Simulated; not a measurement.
The system is BaAs2Ru2.

```xyz
5
Lattice="-2.0856 2.0856 6.2125 2.0856 -2.0856 6.2125 2.0856 2.0856 -6.2125" Properties=species:S:1:pos:R:3 pbc="T T T"
Ba    0.0000    0.0000    0.0000
Ru    2.0856    0.0000    3.1062
Ru    0.0000    2.0856    3.1062
As    0.0000    0.0000    4.3317
As    0.0000    0.0000    8.0932
```

The cell is a database's computed one.

Base run:

```yaml
Program: an electronic-structure code
Functional: PBEsol
Potentials_or_basis: built-in PAW
Cutoff: 420 eV
Density_cutoff: 1680 eV
k_mesh: 9 × 9 × 9
Occupations: fermi-dirac, width 0.05 eV
Spin: spin-orbit coupling, no magnetisation
```

Its results: band gap on the k mesh none (metal or under the smearing width); pressure -3.0 GPa; largest force 0.078 eV/Å.

**Question.** The run is repeated on the same cell with these changes: functional from PBEsol to LDA; spin from spin-orbit coupling, no magnetisation to no spin polarisation; potential files from those of the base run to others of the same set. What comes out?

**Answer.** Band gap on the k mesh none (metal or under the smearing width); pressure -5.7 GPa; largest force 0.169 eV/Å.

Several settings changed at once, so the effect can't be laid on one alone.

Caveats: the PAW data sets come from PBE, with cores solved anew for the run's functional, which leaves a small shift of forces and pressure.

Not every run made on this cell is shown here.

Wall time of the runs with 5 atoms in the input: LDA band structure, 6.6 s on 2 threads of AMD EPYC 9R45 (Zen 5); PBEsol band structure with spin-orbit coupling, 6 min on one thread of Intel Xeon at 2.3 GHz. This isn't a like-for-like benchmark. The hosts were shared with other jobs. The program was a development build.
